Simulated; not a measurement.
# Equation of state of BaSi2

```
Ba Si
1.0
     4.04700    0.00000    0.00000
    -2.02350    3.50480    0.00000
     0.00000    0.00000    5.33000
Ba Si
1 2
Direct
  0.00000 0.00000 0.00000
  0.33333 0.66667 0.43200
  0.66667 0.33333 0.56800
```

Conventional cell: a = 4.047 Å, b = 4.047 Å, c = 5.330 Å, α = 90.00°, β = 90.00°, γ = 120.00°. Ba (atom 1) has 6 Si at 3.28 Å as nearest neighbours. Si (atom 2) has 3 Si at 2.45 Å as nearest neighbours.

The geometry is COD entry 1527353, unchecked; take it as a test cell.

No spin–orbit coupling, which matters for the heavy atoms here.

All numbers are computed: DFT, LDA, all-electron LAPW, scalar-relativistic; DFT, LDA, PAW with the program's default frozen-core files, scalar-relativistic.

For LAPW: a Γ-centred 12×12×8 k mesh, Fermi–Dirac smearing of 0.08 eV, basis error target 1 meV/atom, no spin polarisation. PAW takes a cutoff of 420 eV at this cell (files made with PBE, cores remade for this functional). The runs share mesh, smearing and spin set-up. Plane-wave (PAW) pressures include the program's estimate of the Pulay term.

The cell above is scaled evenly, with fractional coordinates and shape held.

```tsv
V/V(cell)	V (Å³/atom)	P, LAPW (GPa)	P, PAW (GPa)	free energy over the lowest listed, PAW (meV/atom)
0.9400	23.688	0.95	0.96	0.9
0.9600	24.192	-0.38	-0.37	0.0
0.9800	24.696	-1.57	-1.56	3.1
0.9900	24.948	-2.11	-2.11	6.0
1.0000	25.200	-2.63	-2.62	9.7
1.0100	25.452	-3.11	-3.11	14.2
1.0200	25.704	-3.57	-3.56	19.4
1.0400	26.208	-4.40	-4.39	32.0
1.0600	26.712	?	?	?
```

Fill in the row V/V(cell) = 1.0600.

P, LAPW (GPa) = -5.13, P, PAW (GPa) = -5.12, free energy over the lowest listed, PAW (meV/atom) = 47.0.

What do Birch–Murnaghan fits to the pressures give?

LAPW: V0 = 24.04 Å³/atom, B0 = 62 GPa, B0′ = 4.7; PAW: V0 = 24.05 Å³/atom, B0 = 62 GPa, B0′ = 4.7.

PAW's V0 lies 0.01 % from the all-electron value and its B0 0.1 %. With shape and internal coordinates held, B0 is an upper bound to the relaxed modulus.

Run times: 18 timed runs behind this (inputs of 3 atoms) took 5.1 to 57 s of wall time each (median 24 s), on one thread of Arm Neoverse V1 or Intel Xeon 6975P-C (Granite Rapids). Launch command: `dft run input.yaml --threads 1 --pin off --max-ram 4096MiB --backend cpu --events-out ev --progress --plain --runs-dir out`. The hosts were shared, so the times are rough. The program was a development build.
